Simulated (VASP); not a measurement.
## GaAgSe2: relaxation of cell and atoms with rev-vdW-DF2

GaAgSe2:

```
CELL_PARAMETERS angstrom
-2.99605 2.99605 5.44150
2.99605 -2.99605 5.44150
2.99605 2.99605 -5.44150
ATOMIC_POSITIONS crystal
Ag 0.75000 0.25000 0.50000
Ag 0.00000 0.00000 0.00000
Se 0.16330 0.62500 0.03830
Se 0.87500 0.83670 0.46170
Se 0.58670 0.12500 0.96170
Se 0.37500 0.41330 0.53830
Ga 0.25000 0.75000 0.50000
Ga 0.50000 0.50000 0.00000
```

```
Program                : VASP 6.6.1
Task                   : relaxation of cell and atoms
Functional             : rev-vdW-DF2
Potentials or basis    : VASP PAW PBE potentials, release 64 (Ag, Se, Ga)
Cutoff                 : 580 eV
k mesh                 : 6 × 6 × 6
Occupations            : tetrahedron
Spin                   : no spin polarisation
Further INCAR settings : ALGO = Normal; EDIFF = 1e-06; IBRION = 2; EDIFFG = -0.01; NSW = 60; ISIF = 3
```

The relaxed volume is 25.23 Å³/atom and the relaxed cell is a = 7.018 Å, b = 7.018 Å, c = 7.018 Å, α = 129.28°, β = 129.28°, γ = 74.55°. The space group after relaxing (to 0.05 Å) is I-42d (No. 122). The energy gained by relaxing is 19.5 meV/atom and the ionic steps are 15. The pressure after relaxing is 0.1 GPa and the largest force after relaxing is 0.007 eV/Å. The band gap on the k mesh is 0.15 eV, direct.

Forces on the atoms (eV/Å):
```
Ag   0.000  0.000  0.000
Ag   0.000  0.000  0.000
Se   0.000  0.007  0.000
Se  -0.007  0.000  0.000
Se   0.000 -0.007  0.000
Se   0.007  0.000  0.000
Ga   0.000  0.000  0.000
Ga   0.000  0.000  0.000
```

Step by step:
| step | energy change (eV) | largest force (eV/Å) | pressure (GPa) | volume (Å³) |
| --- | --- | --- | --- | --- |
| 1 | 0.0000 | 0.7198 | 2.64 | 195.38 |
| 2 | -0.1136 | 0.2478 | -1.12 | 206.98 |
| 3 | -0.1173 | 0.3146 | -0.57 | 205.09 |
| 4 | -0.1403 | 0.1934 | -0.32 | 203.61 |
| 5 | -0.1530 | 0.0221 | 0.09 | 201.63 |
| 6 | -0.1531 | 0.0071 | 0.12 | 201.47 |
| 7 | -0.1539 | 0.0106 | -0.04 | 202.02 |
| 8 | -0.1541 | 0.0259 | -0.17 | 202.49 |
| 9 | -0.1546 | 0.0271 | -0.14 | 202.43 |
| 10 | -0.1555 | 0.0294 | -0.07 | 202.21 |
| 11 | -0.1555 | 0.0303 | -0.04 | 202.15 |
| 12 | -0.1557 | 0.0182 | 0.00 | 201.99 |
| 13 | -0.1557 | 0.0113 | 0.00 | 201.90 |
| 14 | -0.1557 | 0.0021 | 0.09 | 201.71 |
| 15 | -0.1557 | 0.0065 | 0.05 | 201.83 |

Final structure:
```
Ag Se Ga
1.0
    -3.00583    3.00583    5.58472
     3.00583   -3.00583    5.58472
     3.00583    3.00583   -5.58472
Ag Se Ga
2 4 2
Direct
  0.75000 0.25000 0.50000
  0.00000 0.00000 0.00000
  0.15060 0.62500 0.02560
  0.87500 0.84940 0.47440
  0.59940 0.12500 0.97440
  0.37500 0.40060 0.52560
  0.25000 0.75000 0.50000
  0.50000 0.50000 0.00000
```

Levels at points of the mesh, in eV from the valence-band top:
```tsv
k point	band 22	band 23	band 24	band 25	band 26	band 27	band 28	band 29	band 30	band 31
(0.00, 0.00, 0.00)	-1.89	-1.89	-0.25	-0.25	0.00	0.15	2.40	2.78	4.30	4.35
(0.50, 0.00, 0.00)	-1.68	-1.65	-1.41	-0.91	-0.43	2.16	2.68	3.50	4.31	4.36
(0.50, 0.50, 0.00)	-1.44	-0.88	-0.88	-0.50	-0.50	1.47	1.47	3.36	3.36	4.87
(0.50, 0.50, 0.50)	-1.45	-1.39	-1.39	-0.91	-0.91	2.33	2.33	2.65	2.65	3.35
```

It took 55 min on 1 thread of Intel(R) Xeon(R) 6975P-C (Granite Rapids) (shared host), peak memory 1.2 GiB.

Caveat: the PAW data sets were made with another functional, which shifts forces and pressure a little. Zero-point motion and thermal expansion aren't in these numbers.
